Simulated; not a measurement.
# TaP$_{2}$: course of a relaxation

Theory: DFT PBEsol, scalar-relativistic, plane waves, PAW. (420 eV cutoff, 12×12×6 k-mesh, Gaussian smearing of 0.10 eV, no spin polarisation)

What was changed in TaSi2: Si → P on all its sites, cell and atoms relaxed.

A cell with an odd number of electrons and no spin polarisation is a metal by construction and may be lower with spin. Spin–orbit coupling is left out, which can shift energies with elements as heavy as these.

Command:

```bash
dft run input.yaml --threads 2 --pin off --max-ram 5120MiB --backend cpu --events-out ev --progress --plain --runs-dir out
```

Input:

```yaml
crystal:
  lattice:
    - [4.6956307188, 0.0, 0.0]
    - [-2.3478153594, 4.0665354893, 0.0]
    - [0.0, 0.0, 6.4661394136]
  atoms:
    - { symbol: Ta, position: [0.5, 0.0, 0.0] }
    - { symbol: Ta, position: [0.5, 0.5, 0.6666666667] }
    - { symbol: Ta, position: [0.0, 0.5, 0.3333333333] }
    - { symbol: P, position: [0.1592827539, 0.3185655079, 0.0] }
    - { symbol: P, position: [0.8407172461, 0.1592827539, 0.6666666667] }
    - { symbol: P, position: [0.6814344921, 0.8407172461, 0.3333333333] }
    - { symbol: P, position: [0.8407172461, 0.6814344921, 0.0] }
    - { symbol: P, position: [0.1592827539, 0.8407172461, 0.6666666667] }
    - { symbol: P, position: [0.3185655079, 0.1592827539, 0.3333333333] }
basis:
  ecutwfc: 420
kpoints:
  mp_grid: { grid: [12, 12, 6] }
hamiltonian:
  xc: pbesol
scf:
  occupations: { method: gaussian, width: 0.1 }
output:
  forces: true
  stress: true
  eigenvalues: true
relax:
  adjacent_minimum: "off"
  f_tol: 0.01
  max_steps: 60
  cell: { stress_tol: 0.1 }
```

F is the free energy. Steps run on the plane waves of an earlier cell, but the last one, and at times one on the way, on a freshly chosen basis, so a repeated geometry can differ a little in energy.

Steps:

```tsv
step	F − F(1) (eV)	largest force component (eV/Å)	V (Å³/atom)	P (GPa)
1	0.0000	0.116	13.719	5.13
2	-0.1123	0.021	14.133	-1.24
3	-0.1462	0.024	14.066	-0.52
4	-0.1517	0.119	14.055	-0.42
5	-0.1591	0.036	14.020	0.03
6	-0.1595	0.012	14.022	0.01
7	-0.1596	0.000	14.023	0.00
8	-0.1616	0.000	14.023	0.02
```

Relaxed structure:

```yaml
crystal:
  lattice:
    - [4.64042, 0.00000, 0.00000]
    - [-2.32021, 4.01872, 0.00000]
    - [0.00000, 0.00000, 6.76758]
  atoms:
    - { symbol: Ta, position: [0.50000, 0.00000, 0.00000] }
    - { symbol: Ta, position: [0.50000, 0.50000, 0.66667] }
    - { symbol: Ta, position: [0.00000, 0.50000, 0.33333] }
    - { symbol: P, position: [0.15972, 0.31943, 0.00000] }
    - { symbol: P, position: [0.84028, 0.15972, 0.66667] }
    - { symbol: P, position: [0.68057, 0.84028, 0.33333] }
    - { symbol: P, position: [0.84028, 0.68057, 0.00000] }
    - { symbol: P, position: [0.15972, 0.84028, 0.66667] }
    - { symbol: P, position: [0.31943, 0.15972, 0.33333] }
```

It takes space group P6_422 (No. 181, hexagonal). Conventional cell: a = 4.640 Å, b = 4.640 Å, c = 6.768 Å, α = 90.00°, β = 90.00°, γ = 120.00°. Ta (site symmetry 222) has 10 P at 2.64 to 2.74 Å as nearest neighbours. P (site symmetry 2) has 5 P at 2.57 to 2.74 Å and 5 Ta at 2.64 to 2.74 Å as nearest neighbours.

The run converged. The run took 77 s on 2 threads of Intel(R) Xeon(R) 6975P-C (Granite Rapids) (shared host), peak memory 0.65 GiB.